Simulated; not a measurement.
# MoS2 (P6_3/mmc): a series of runs

The runs below take MoS2 through band structure, single point, equation of state, with r2SCAN, PBE.

All numbers are computed with an electronic-structure code; they aren't measurements. Logs are shortened: lines on timing, memory, paths and dates and some standing lists are left out, and cuts for length are marked.

**The experiment to reproduce.**

From “Multiwavelength excitation Raman Scattering Analysis of bulk and 2 dimensional MoS2: Vibrational properties of atomically thin MoS2 layers”, 2015, arxiv:1506.03228, for a bulk crystal of MoS2 at 300 K: band gap 1.3 eV (indirect).

The runs below are set against these values where they give the same quantity.

**1. The crystal as given**

Symmetry: P6_3/mmc, No. 194, hexagonal system. Conventional cell: a = 3.169 Å, b = 3.169 Å, c = 12.324 Å, α = 90.00°, β = 90.00°, γ = 120.00°. Mo (site symmetry -6m2) is surrounded by 6 S at 2.41 Å. S (site symmetry 3m) is surrounded by 3 Mo at 2.41 Å.

**2. Band structure, r2SCAN, spin-orbit coupling, no magnetisation**

Contents of input.yaml:

```yaml
crystal:
  lattice:
    - [3.169, 0.0, 0.0]
    - [-1.5845, 2.7444345046, 0.0]
    - [0.0, 0.0, 12.324]
  atoms:
    - { symbol: Mo, position: [0.6666666667, 0.3333333333, 0.75] }
    - { symbol: Mo, position: [0.3333333333, 0.6666666667, 0.25] }
    - { symbol: S, position: [0.6666666667, 0.3333333333, 0.377] }
    - { symbol: S, position: [0.3333333333, 0.6666666667, 0.877] }
    - { symbol: S, position: [0.6666666667, 0.3333333333, 0.123] }
    - { symbol: S, position: [0.3333333333, 0.6666666667, 0.623] }
hamiltonian:
  xc: r2scan
  pseudopotentials: { kind: paw_fr }
magnetization:
  noncollinear: true
  spin_orbit: true
kpoints:
  mp_grid: { grid: [10, 10, 3] }
  band_path:
    path:
      - [[0.0, 0.0, 0.0], [0.5, 0.0, 0.0], [0.3333333333, 0.3333333333, 0.0], [0.0, 0.0, 0.0], [0.0, 0.0, 0.5], [0.5, 0.0, 0.5], [0.3333333333, 0.3333333333, 0.5], [0.0, 0.0, 0.5]]
      - [[0.5, 0.0, 0.5], [0.5, 0.0, 0.0]]
      - [[0.3333333333, 0.3333333333, 0.0], [0.3333333333, 0.3333333333, 0.5]]
    npoints: 14
scf:
  occupations: { method: fermi_dirac, width: 0.05 }
  n_extra_bands: 15
output:
  forces: true
  stress: true
  eigenvalues: true
  fatbands: false
  write_density: true
  write_potential: true
  elf: true
  volumetric_format: npy
```

Potentials or basis: built-in PAW.

The run is started by

```
> dft run input.yaml --threads 2 --pin off --max-ram 5120MiB --backend cpu --events-out ev --progress --plain --runs-dir out
```

What it wrote:

```text
Warning: RAYON_NUM_THREADS=2 ignored (pool sized by the plan → 2); use --threads N
scf.n_extra_bands = 15 over 52 filled bands (N_el = 52.0): the run solves 67 bands
Engine: dft, aarch64-unknown-linux-gnu
Pseudopotentials: kind: paw_fr
Pseudopotential: Mo, paw_fr, valence charge 14, recommended cutoff 500 eV (meta_gga), Mo.paw#standard-fr
Pseudopotential: S, paw_fr, valence charge 6, recommended cutoff 500 eV (meta_gga), S.paw#standard-fr
Functional definition: r2SCAN
  parameter k0 = 0.174
  parameter k1 = 0.065
  parameter a1 = 4.9479
  exchange = r2scan_x(k0 = k0, k1 = k1, a1 = a1)
  correlation = r2scan_c
non-collinear run that drives no moment, with spin-orbit: no starting moment large enough to seed its density (crystal.atoms[].spin), no starting occupations that ask for one, no magnetisation constraint and no magnetic field, so the semilocal B_xc is pinned to zero
Crystal: 6 atoms, lattice volume = 107.183 Å³
Basis set: ecut = 500 eV, 2739 PW (Γ), exchange–correlation on 96×96×360 points (64 copies of the dense FFT grid, shifted against one another)
Bands: 67, of which v1, the nominal top of the filled ones, is band 52 counted from 1 (51 counted from 0)
Symmetry: 24 space group operations + 24 with time reversal
Magnetic group: BNS 194.264 (UNI 1494), of the structure as read, at distance tolerance 4.8e-5 Å
k-points: 28 of 300
Projection manifold: j_resolved (fully-relativistic pseudo-atomic orbitals)
Non-local potential: Mo, projectors of the file, l = 0: 3, l = 1: 4, l = 2: 4, l = 3: 2
Non-local potential: S, projectors of the file, l = 0: 2, l = 1: 4, l = 2: 4
PAW form: soft (Blöchl's): semilocal exchange-correlation on the pseudo side does not see the compensation charge
PAW frozen core: Mo, regenerated for the run's functional (the file was generated under x = pbe(κ = 0.804, μ = 0.2195149727645171), c = pbe(β = 0.06672455060314922))
PAW frozen core: S, regenerated for the run's functional (the file was generated under x = pbe(κ = 0.804, μ = 0.2195149727645171), c = pbe(β = 0.06672455060314922))
PAW one-centre angular grid: Mo, 590 points (default); XC on 224 Gauss nodes
PAW one-centre angular grid: S, 302 points (default); XC on 160 Gauss nodes
Initial density: superposition of atomic densities (chi_scale 0.1, normalization cell, long waves kept (reshape's long-wave potential 0.07 eV rms))
Initial wavefunctions: pseudopotential atomic-orbital guess
Functional: x = r2scan, c = r2scan; τ floored in thin density (d = 2e-4 eV/Å³)
SCF iter   1: F=—  HF=-13552.694336 eV  |F-HF|=—  |Δ(HF+E_count)|=         —  Δρ=6.26e-2  dr2=5.14e0  dr2_τ=7.72e-2  dr2_m=0.00e0 (ungated)  ethr=3.10e-3  |M|=0.00e0 ∫|m|=0.00e0 μB  |m|>n=0.0e0 m-floor=0.0e0 τ_xc=0.0e0  β_m=0.30  ⟨swp⟩=8.2  Hψ=9282  notcnv=0
preconditioner: auto → Resta (q_TF=auto, 2.418 Å⁻¹)  ε∞=6.9  [insulator: Δε(μ)=0.883 eV  Ē_g=8.876 eV  σ=0.050 eV  W_gap=1.00  n_scr=26 (ndim 8)  ℏωp=21.5 eV  f_vac=0.001  D(μ)=0.00/eV (n_scr^D=0)  ε∞_Penn≈6.9]
spin=Noncollinear: Resta preconditioning applied to the charge; magnetization (m_x, m_y, m_z) channels mix plain (no charge-response kernel on spin).
SCF iter   2: F=—  HF=-13552.020450 eV  |F-HF|=—  |Δ(HF+E_count)|=   6.74e-1  Δρ=3.82e-2  dr2=1.99e0  dr2_τ=2.00e-2  dr2_m=0.00e0 (ungated)  ethr=3.10e-3  |M|=0.00e0 ∫|m|=0.00e0 μB  |m|>n=0.0e0 m-floor=0.0e0 τ_xc=0.0e0  β_m=0.48  ⟨swp⟩=2.3  Hψ=3418  notcnv=0  defer=114
SCF iter   3: F=—  HF=-13551.646209 eV  |F-HF|=—  |Δ(HF+E_count)|=   3.74e-1  Δρ=1.46e-2  dr2=3.37e-1  dr2_τ=2.53e-3  dr2_m=0.00e0 (ungated)  ethr=3.10e-3  |M|=0.00e0 ∫|m|=0.00e0 μB  |m|>n=0.0e0 m-floor=0.0e0 τ_xc=0.0e0  β_m=0.67  ⟨swp⟩=2.0  Hψ=2884  notcnv=0  defer=114
SCF iter   4: F=—  HF=-13551.628429 eV  |F-HF|=—  |Δ(HF+E_count)|=   1.78e-2  Δρ=3.49e-3  dr2=1.42e-2  dr2_τ=5.18e-5  dr2_m=0.00e0 (ungated)  ethr=6.49e-4  |M|=0.00e0 ∫|m|=0.00e0 μB  |m|>n=0.0e0 m-floor=0.0e0 τ_xc=0.0e0  β_m=0.83  ⟨swp⟩=2.6  Hψ=3059  notcnv=0  defer=116
SCF iter   5: F=—  HF=-13551.630942 eV  |F-HF|=—  |Δ(HF+E_count)|=   2.51e-3  Δρ=1.00e-3  dr2=2.25e-3  dr2_τ=2.21e-5  dr2_m=0.00e0 (ungated)  ethr=2.73e-5  |M|=0.00e0 ∫|m|=0.00e0 μB  |m|>n=0.0e0 m-floor=0.0e0 τ_xc=0.0e0  β_m=0.92  ⟨swp⟩=2.4  Hψ=3414  notcnv=0  defer=110
SCF iter   6: F=—  HF=-13551.630911 eV  |F-HF|=—  |Δ(HF+E_count)|=   3.12e-5  Δρ=2.51e-4  dr2=8.61e-5  dr2_τ=1.13e-6  dr2_m=0.00e0 (ungated)  ethr=4.33e-6  |M|=0.00e0 ∫|m|=0.00e0 μB  |m|>n=0.0e0 m-floor=0.0e0 τ_xc=0.0e0  β_m=0.96  ⟨swp⟩=2.0  Hψ=2328  notcnv=0  defer=110
SCF iter   7: F=—  HF=-13551.630986 eV  |F-HF|=—  |Δ(HF+E_count)|=   7.51e-5  Δρ=4.85e-5  dr2=2.82e-6  dr2_τ=3.94e-8  dr2_m=0.00e0 (ungated)  ethr=1.66e-7  |M|=0.00e0 ∫|m|=0.00e0 μB  |m|>n=0.0e0 m-floor=0.0e0 τ_xc=0.0e0  β_m=0.98  ⟨swp⟩=2.0  Hψ=2604  notcnv=0  defer=110
SCF iter   8: F=-13551.630988 eV  HF=-13551.630988 eV  |F-HF|=5.64e-8  |Δ(HF+E_count)|=   1.76e-6  Δρ=8.32e-6  dr2=6.50e-8  dr2_τ=2.26e-9  dr2_m=0.00e0 (ungated)  ethr=1.92e-10  |M|=0.00e0 ∫|m|=0.00e0 μB  |m|>n=0.0e0 m-floor=0.0e0 τ_xc=0.0e0  ⟨swp⟩=14.1  Hψ=14303  notcnv=0
SCF 1 converged in 8 iterations: F = -13551.630988 eV  dr2 = 6.50e-8
NSCF: frozen V_eff on 129 k-points
SCF converged after 8 iterations
Magnetization: |M| = 0.0000 μB,  M = (+0.0000, +0.0000, +0.0000) μB
Absolute magnetization: 0.0000 μB (∫|m|)
  site 0: m = (+0.0000, +0.0000, +0.0000) μB, |m| = 0.0000 μB  (R = 0.99 Å)
  site 1: m = (+0.0000, +0.0000, +0.0000) μB, |m| = 0.0000 μB  (R = 0.99 Å)
  site 2: m = (+0.0000, +0.0000, +0.0000) μB, |m| = 0.0000 μB  (R = 0.99 Å)
  site 3: m = (+0.0000, +0.0000, +0.0000) μB, |m| = 0.0000 μB  (R = 0.99 Å)
  site 4: m = (+0.0000, +0.0000, +0.0000) μB, |m| = 0.0000 μB  (R = 0.99 Å)
  site 5: m = (+0.0000, +0.0000, +0.0000) μB, |m| = 0.0000 μB  (R = 0.99 Å)
Free energy (F): -13551.630988 eV
Harris-Foulkes:  -13551.630988 eV  (|F-HF|=5.64e-8)
Internal energy: -13551.630987 eV  (E = F + TS)
E sigma→0 (E₀):  -13551.630988 eV
Entropy (-TS):   -0.000001 eV (-0.000 meV/atom)
Fermi energy:    11.258354 eV
--- Per-component energies (eV) ---
  E_band       = -351.355840
  E_kinetic    = 1309.234962
  E_local      = -3914.020659  (includes V_loc(G=0)·N_el)
  E_nonlocal   = 396.142506
  E_hartree    = 1502.892960
  E_xc         = -725.260390
  E_vxc        = -891.947595  (∫ρ·V_xc dr)
  E_paw        = -8858.523259  (= ΣΔE_a)
  E_vpaw       = -307.969694  (= ΣTr[D̂ρ^β])
  E_aug_tail   = 0.000018  (compensation charges beyond the density's cutoff)
  E_vtau       = 51.419220  (kinetic-family band-sum trace: ∫τ·v_τ [+ j·A + Jᵃ·Aᵃ] dr)
  E_ewald      = -3261.216446
  E_core_change = -0.880678  (= ΣΔE_core)
  E_smearing   = -0.000001  (= −TS)
  E_closure    = -0.000000  (closes the sum)
  Σ components = -13551.630988   (vs F -13551.630988, Δ=0.00e0)
--- Forces (eV/Å), atoms counted from 1 ---
  atom   1  Mo     0.00000000     0.00000000     0.00000000
  atom   2  Mo     0.00000000    -0.00000000     0.00000000
  atom   3  S      0.00000000    -0.00000000    -0.24222907
  atom   4  S     -0.00000000     0.00000000    -0.24222907
  atom   5  S      0.00000000    -0.00000000     0.24222907
  atom   6  S     -0.00000000     0.00000000     0.24222907
  max |Σ_I F_I| component: 3.12e-17 eV/Å
--- Stress (GPa, compression-positive) ---
        1.163600      -0.000000      -0.000000
        0.000000       1.163600      -0.000000
        0.000000      -0.000000      -0.028518
  P = ⅓ Tr σ = 0.7662 GPa (7.662 kbar)
--- Band table (eV; the first three rows and the last of 28) ---
  k-point 0: bands = ["-52.7064", "-52.7064", "-52.7064", "-52.7064", "-27.6696", "-27.6696", "-27.6696", "-27.6696", "-25.2728", "-25.2728", "-25.2727", "-25.2727", "-25.1103", "-25.1103", "-25.1103", "-25.1103", "-4.8740", "-4.8740", "-4.5978", "-4.5978", "-3.5973", "-3.5973", "-3.1442", "-3.1442", "3.6525", "3.6525", "4.7308", "4.7308", "7.1312", "7.1312", "7.3114", "7.3114", "7.3254", "7.3254", "7.3823", "7.3823", "7.3919", "7.3919", "8.4324", "8.4324", "8.4836", "8.4836", "8.5173", "8.5173", "8.5670", "8.5670", "9.4936", "9.4936", "9.6243", "9.6243", "10.7989", "10.7989", "12.9920", "12.9920", "13.0218", "13.0218", "13.0637", "13.0637", "13.1016", "13.1016", "13.1895", "13.1895", "13.1919", "13.1919", "13.3617", "13.3617", "13.3679"]
  k-point 1: bands = ["-52.7064", "-52.7064", "-52.7064", "-52.7064", "-27.6696", "-27.6696", "-27.6696", "-27.6696", "-25.2727", "-25.2727", "-25.2727", "-25.2727", "-25.1103", "-25.1103", "-25.1103", "-25.1103", "-4.8184", "-4.8184", "-4.6843", "-4.6843", "-3.4686", "-3.4686", "-3.2461", "-3.2461", "3.8670", "3.8670", "4.3836", "4.3836", "7.3148", "7.3148", "7.3218", "7.3218", "7.3763", "7.3763", "7.3877", "7.3877", "7.6388", "7.6388", "8.4394", "8.4394", "8.4718", "8.4718", "8.5298", "8.5298", "8.5546", "8.5546", "8.6122", "8.6122", "10.2726", "10.2726", "10.6742", "10.6742", "12.9943", "12.9943", "13.0070", "13.0070", "13.0671", "13.0671", "13.0828", "13.0828", "13.2412", "13.2412", "13.2436", "13.2436", "13.3248", "13.3248", "13.3282"]
  k-point 2: bands = ["-52.7022", "-52.7022", "-52.7022", "-52.7022", "-27.6804", "-27.6804", "-27.6804", "-27.6804", "-25.2776", "-25.2776", "-25.2775", "-25.2775", "-25.1364", "-25.1364", "-25.1364", "-25.1364", "-4.7173", "-4.7173", "-4.4437", "-4.4437", "-3.5242", "-3.5242", "-3.0904", "-3.0904", "3.8295", "3.8295", "4.9021", "4.9021", "6.8292", "6.8292", "7.0059", "7.0059", "7.0340", "7.0340", "7.5006", "7.5006", "7.5240", "7.5240", "7.9323", "7.9323", "8.2356", "8.2356", "8.2860", "8.2860", "8.6334", "8.6334", "9.6200", "9.6200", "9.6662", "9.6662", "10.4972", "10.4972", "12.8662", "12.8662", "12.9182", "12.9182", "12.9554", "12.9554", "13.0066", "13.0066", "13.0674", "13.0674", "13.2045", "13.2045", "13.2800", "13.2800", "13.3585"]
  k-point 27: bands = ["-52.6581", "-52.6581", "-52.6581", "-52.6581", "-27.8151", "-27.8151", "-27.7902", "-27.7902", "-25.4433", "-25.4433", "-25.3957", "-25.3957", "-25.3075", "-25.3075", "-25.2945", "-25.2945", "-2.5531", "-2.5531", "-2.4947", "-2.4947", "-2.4455", "-2.4455", "-2.4251", "-2.4251", "4.4498", "4.4498", "4.5282", "4.5282", "4.9410", "4.9410", "5.0257", "5.0257", "6.0037", "6.0037", "6.0784", "6.0784", "6.2475", "6.2475", "6.3539", "6.3539", "6.9635", "6.9635", "7.1469", "7.1469", "7.8018", "7.8018", "8.0070", "8.0070", "9.8648", "9.8648", "10.0209", "10.0209", "12.0241", "12.0241", "12.0631", "12.0631", "13.0460", "13.0460", "13.4597", "13.4597", "13.6892", "13.6892", "13.8054", "13.8054", "15.1049", "15.1049", "15.3070"]
```

Run time: 3.4 min. Hardware: 2 threads of Arm Neoverse V1, shared host; peak memory 1.6 GiB.

Results:

```yaml
Free_energy: -13551.6310 eV
Pressure: 0.8 GPa
Largest_force: 0.242 eV/Å
Band_gap_on_the_k_mesh: 1.02 eV, indirect (least direct gap 1.95 eV)
Band_gap_along_the_path: 0.98 eV, indirect (least direct gap 1.73 eV)
```

Forces on the atoms (eV/Å):
```
Mo   0.000  0.000  0.000
Mo   0.000  0.000  0.000
S    0.000  0.000 -0.242
S    0.000  0.000 -0.242
S    0.000  0.000  0.242
S    0.000  0.000  0.242
```

Stress tensor (GPa, compression positive):
```
 1.16  0.00  0.00
 0.00  1.16  0.00
 0.00  0.00 -0.03
```

Levels at the corners of the path, in eV from the valence-band top:
| point | band 50 | band 51 | band 52 | band 53 | band 54 | band 55 |
| --- | --- | --- | --- | --- | --- | --- |
| Γ | -1.17 | 0.00 | 0.00 | 2.19 | 2.19 | 2.22 |
| M | -1.45 | -1.33 | -1.33 | 1.69 | 1.69 | 1.74 |
| K | -0.84 | -0.62 | -0.62 | 1.11 | 1.11 | 1.11 |
| Γ | -1.17 | 0.00 | 0.00 | 2.19 | 2.19 | 2.22 |
| A | -0.29 | -0.29 | -0.29 | 2.20 | 2.20 | 2.20 |
| L | -1.38 | -1.38 | -1.38 | 1.71 | 1.71 | 1.71 |
| H | -0.81 | -0.67 | -0.67 | 1.11 | 1.11 | 1.11 |
| A | -0.29 | -0.29 | -0.29 | 2.20 | 2.20 | 2.20 |
| L | -1.38 | -1.38 | -1.38 | 1.71 | 1.71 | 1.71 |
| M | -1.45 | -1.33 | -1.33 | 1.69 | 1.69 | 1.74 |
| K | -0.84 | -0.62 | -0.62 | 1.11 | 1.11 | 1.11 |
| H | -0.81 | -0.67 | -0.67 | 1.11 | 1.11 | 1.11 |

Caveat: the PAW data sets come from PBE, with cores solved anew for the run's functional, which leaves a small shift of forces and pressure.

(Part 1 of 2 ends here.)
